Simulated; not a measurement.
BaZn2As2:

```
Ba As Zn
1.0
    -2.05379    2.05379    6.81097
     2.05379   -2.05379    6.81097
     2.05379    2.05379   -6.81097
Ba As Zn
1 2 2
Cartesian
  0.0000 0.0000 0.0000
  0.0000 0.0000 4.9228
  0.0000 0.0000 8.6991
  2.0538 0.0000 3.4055
  0.0000 2.0538 3.4055
```

The cell is a database's computed one.

Base run:

| Quantity | Value |
| --- | --- |
| Program | unnamed code |
| Functional | revPBE |
| Potentials or basis | built-in PAW |
| Cutoff | 420 eV (not typed: the program's choice for these potentials) |
| k mesh | 9 × 9 × 9 |
| Occupations | fermi-dirac, width 0.05 eV |
| Spin | no spin polarisation |

Its results: band gap on the k mesh none (metal or under the smearing width); pressure 3.2 GPa; largest force 0.459 eV/Å.

Problem. After a change of settings the same cell gave: band gap on the k mesh none (metal or under the smearing width); pressure 5.5 GPa; largest force 0.522 eV/Å. Which change was it?
A. functional from revPBE to PBE; occupations from fermi-dirac, width 0.05 eV to gaussian, width 0.012 eV
B. functional from revPBE to r2SCAN; cutoff from 420 eV (not typed: the program's choice for these potentials) to 500 eV (not typed: the program's choice for these potentials)
C. functional from revPBE to BLYP

Solution. C.

Caveats: spin-orbit coupling is left out, which moves the levels of the heavy elements; the PAW data sets come from PBE, with cores solved anew for the run's functional, which leaves a small shift of forces and pressure.

Wall-clock times with 5 atoms in the input: PBE single point, 8.4 s; BLYP band structure, 19 s; revPBE band structure, 24 s; r2SCAN band structure, 31 s. They ran on 2 threads of Intel Xeon Platinum 8488C (Sapphire Rapids). Launch command: `dft run input.yaml --threads 2 --pin off --max-ram 5632MiB --backend cpu --events-out ev --progress --plain --runs-dir out`. Each time covers all that its run computed. The hosts were shared with other jobs. The program was a development build.
